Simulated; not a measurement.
**What DFT gives for KYS2**

```
CELL_PARAMETERS angstrom
2.01365 1.16259 7.30502
-2.01365 1.16259 7.30502
0.00000 -2.32517 7.30502
ATOMIC_POSITIONS crystal
Y 0.50000 0.50000 0.50000
K 0.00000 0.00000 0.00000
S 0.23444 0.23444 0.23444
S 0.76556 0.76556 0.76556
```

The numbers come from plane-wave PAW DFT: r2SCAN, no spin polarisation, 500 eV, 7×7×7 Γ-centred k points, fermi-dirac occupations (width 0.1 eV). Nothing was relaxed.

Question: What do density and ELF say about some of the short contacts?

Answer: Y–S at 2.76 Å: least valence density 0.28 e/Å³ and ELF 0.20 there. K–S at 3.18 Å: least valence density 0.09 e/Å³ and ELF 0.04 there, a closed-shell (ionic or weak) contact. These are pseudo-fields; inside the PAW spheres they differ from the all-electron ones.

Question: Give the Bader charges.

Answer: Bader charges in e: K +0.81, Y +2.04, S -1.42. In the mean Y gives up most and S takes most.

Question: Which orbitals make up the band edges?

Answer: Within 0.7 eV of the edges, the states project mainly on S p (94 %) below the gap and on Y d (75 %) above it.

Question: Is there a gap, and of what kind?

Answer: The gap is 2.72 eV, indirect (the least direct gap found is 3.43 eV).

Origin: a database entry at a rescaled volume.

Time and hardware: the run behind this (4 atoms in its input) took 83 s of wall time on one thread (processor not recorded). The program was a development build.
